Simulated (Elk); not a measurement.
Compton profiles of Hf (P6_3/mmc)

```
Hf
1.0
     3.19670    0.00000    0.00000
    -1.59835    2.76842    0.00000
     0.00000    0.00000    5.05780
Hf
2
Direct
  0.33333 0.66667 0.25000
  0.66667 0.33333 0.75000
```

Computed, not measured; unless marked otherwise by LDA, all-electron APW+lo in Elk 11.2.3 with local patches, scalar-relativistic. k mesh 10×10×6, Fermi-Dirac smearing of 0.027 eV, RKmax 7.5. Cell and positions are as listed in the database, not relaxed.

The momentum density of the 52 electrons in bands (cores left out) is summed up to 8 bohr⁻¹ and integrated over planes: J(p) = ∬ ρ(p) d²p⊥, in electrons a cell per bohr⁻¹, impulse approximation, no correlation correction.

What are the directional profiles (Cartesian directions)?

```json
{"p (bohr⁻¹)": "0.00", "J[x]": "12.639", "J[y]": "12.874", "J[z]": "13.495"}
{"p (bohr⁻¹)": "0.25", "J[x]": "12.264", "J[y]": "12.247", "J[z]": "12.524"}
{"p (bohr⁻¹)": "0.50", "J[x]": "11.005", "J[y]": "10.855", "J[z]": "10.420"}
{"p (bohr⁻¹)": "0.75", "J[x]": "9.224", "J[y]": "9.015", "J[z]": "8.763"}
{"p (bohr⁻¹)": "1.00", "J[x]": "6.778", "J[y]": "7.202", "J[z]": "7.425"}
{"p (bohr⁻¹)": "1.25", "J[x]": "5.583", "J[y]": "5.406", "J[z]": "5.390"}
{"p (bohr⁻¹)": "1.50", "J[x]": "4.293", "J[y]": "4.245", "J[z]": "4.209"}
{"p (bohr⁻¹)": "1.75", "J[x]": "3.428", "J[y]": "3.453", "J[z]": "3.453"}
{"p (bohr⁻¹)": "2.00", "J[x]": "2.875", "J[y]": "2.912", "J[z]": "2.897"}
{"p (bohr⁻¹)": "2.25", "J[x]": "2.547", "J[y]": "2.536", "J[z]": "2.534"}
{"p (bohr⁻¹)": "2.50", "J[x]": "2.268", "J[y]": "2.258", "J[z]": "2.258"}
{"p (bohr⁻¹)": "2.75", "J[x]": "2.077", "J[y]": "2.076", "J[z]": "2.073"}
{"p (bohr⁻¹)": "3.00", "J[x]": "1.927", "J[y]": "1.931", "J[z]": "1.933"}
{"p (bohr⁻¹)": "3.25", "J[x]": "1.793", "J[y]": "1.797", "J[z]": "1.797"}
{"p (bohr⁻¹)": "3.50", "J[x]": "1.664", "J[y]": "1.664", "J[z]": "1.663"}
{"p (bohr⁻¹)": "3.75", "J[x]": "1.529", "J[y]": "1.527", "J[z]": "1.527"}
{"p (bohr⁻¹)": "4.00", "J[x]": "1.388", "J[y]": "1.391", "J[z]": "1.388"}
```

How many electrons have |p| along the first direction under 4 bohr⁻¹?

Twice the area under J[x] is 38.13 (the cutoff trims the planes, and the coarse grid in p adds an error of a per cent or so) of 52; the rest lies at higher momentum, in the tails that orthogonality to the cores and any tightly bound shells give, or beyond the cutoff.

Limits of these numbers: no spin-orbit coupling on heavy atoms; this read-out of Elk was held against a second program or published values on a few crystals only; momentum cutoff trims the tails of tight shells; anisotropy of a metal carries mesh noise.

Time and hardware: the Elk run behind this (2 atoms in its input, one SCF iteration) took 6.1 min of wall time on one thread of Intel Xeon Platinum 8259CL (Skylake/Cascade Lake). Launch command: `OMP_NUM_THREADS=1 elk`. The host was shared with other jobs.
